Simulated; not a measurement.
Strain and field gradients in WO3

Cell: a measured structure from the Crystallography Open Database (COD), ions relaxed with PBE at fixed cell.

```yaml
crystal:
  lattice:
    - [7.29800, 0.00000, 0.00000]
    - [-3.64900, 6.32025, 0.00000]
    - [0.00000, 0.00000, 3.89900]
  atoms:
    - { symbol: W, position: [0.50000, 0.00000, 0.00000] }
    - { symbol: W, position: [0.50000, 0.50000, 0.00000] }
    - { symbol: W, position: [0.00000, 0.50000, 0.00000] }
    - { symbol: O, position: [0.50000, 0.00000, 0.50000] }
    - { symbol: O, position: [0.50000, 0.50000, 0.50000] }
    - { symbol: O, position: [0.00000, 0.50000, 0.50000] }
    - { symbol: O, position: [0.21157, 0.42314, 0.00000] }
    - { symbol: O, position: [0.78843, 0.21157, 0.00000] }
    - { symbol: O, position: [0.57686, 0.78843, 0.00000] }
    - { symbol: O, position: [0.78843, 0.57686, 0.00000] }
    - { symbol: O, position: [0.21157, 0.78843, 0.00000] }
    - { symbol: O, position: [0.42314, 0.21157, 0.00000] }
```

Sites (sets of like atoms) are named by element and the number of their first atom in this list.

All values are calculated (DFT, PBE, plane waves and PAW, scalar-relativistic, 420 eV cutoff, Γ-centred 5×5×8 k-points, Fermi–Dirac smearing 0.02 eV), not measured.

The cell is stretched along z (the third Cartesian axis of the run's cell), x and y held, and the ions relax again each time.

| strain along z (%) | W: V along z (10²¹ V/m²) | O4: V along z (10²¹ V/m²) | O7: V along z (10²¹ V/m²) |
| --- | --- | --- | --- |
| -3 | 1.15 | 2.83 | -1.59 |
| -2 | 7.40 | 3.38 | -1.44 |
| -1 | 13.43 | 3.91 | -1.29 |
| 0 | 18.89 | 4.43 | -1.14 |
| +1 | 24.03 | 4.92 | -1.00 |
| +2 | 29.06 | 5.41 | -0.84 |
| +3 | ? | ? | ? |

Task: Estimate the row at +3 % from the others.

Result: W: 33.72; O4: 5.86; O7: -0.69. Worked for W: a straight line through the other 6 rows has a slope of 5.568 × 10²¹ V/m² per per cent of strain and gives 35.15 at +3 %, against 33.72 from the run; over all rows the step per per cent runs from 6.25 at the compressed end to 4.65 at the stretched end, so the response isn't a straight line. Worked for O4: a straight line through the other 6 rows has a slope of 0.516 × 10²¹ V/m² per per cent of strain and gives 5.95 at +3 %, against 5.86 from the run; over all rows the step per per cent runs from 0.55 at the compressed end to 0.46 at the stretched end. For O-17 that is −0.32 MHz of C_Q per per cent.

At this cell the PBE pressure is 3.0 GPa (principal stresses up to 9 GPa in size), so it isn't the equilibrium cell of PBE. Without spin–orbit coupling the gradients at and beside W can be off by some per cent, at some sites by more.

Time and hardware: 7 timed runs behind this (inputs of 12 atoms) took 7.2 to 8.9 s of wall time each (median 7.4 s), on 4 threads of Arm Neoverse V2. Launch command: `dft run input.yaml --threads 4 --pin off --max-ram 8192MiB --backend cpu --events-out ev --progress --plain --runs-dir out`. The hosts were shared, and the program was a development build.
